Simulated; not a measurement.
Crystal: BaAs2Pd2.

```
CELL_PARAMETERS angstrom
4.37614 0.00000 0.00000
0.00000 4.37614 0.00000
0.00000 0.00000 5.78548
ATOMIC_POSITIONS crystal
Ba 0.00000 0.00000 0.00000
Pd 0.00000 0.50000 0.50000
Pd 0.50000 0.00000 0.50000
As 0.50000 0.50000 0.27529
As 0.50000 0.50000 0.72471
```

The cell is a database's computed one.

Base run:

* Program: an electronic-structure code
* Functional: revPBE
* Potentials or basis: built-in PAW
* Cutoff: 420 eV (not typed: the program's choice for these potentials)
* k mesh: 6 × 6 × 5
* Occupations: fermi-dirac, width 0.05 eV
* Spin: no spin polarisation

Its results: band gap on the k mesh none (metal or under the smearing width); pressure 4.2 GPa; largest force 0.700 eV/Å.

Question: The run is repeated on the same cell with these changes: functional from revPBE to BLYP. What comes out?

Answer: Band gap on the k mesh none (metal or under the smearing width); pressure 8.0 GPa; largest force 1.007 eV/Å.

Caveats: spin-orbit coupling is left out, which moves the levels of the heavy elements; the PAW data sets come from PBE, with cores solved anew for the run's functional, which leaves a small shift of forces and pressure; forces of over 1 eV/Å show positions far from the minimum, so gaps and moduli don't describe the material at rest (some runs).

Wall-clock times with 5 atoms in the input: BLYP band structure, 38 s; revPBE band structure, 54 s. They ran on 2 threads of AMD EPYC 7571. Launch command: `dft run input.yaml --threads 2 --pin off --max-ram 5632MiB --backend cpu --events-out ev --progress --plain --runs-dir out`. This isn't a like-for-like benchmark. The hosts were shared with other jobs. The program was a development build.
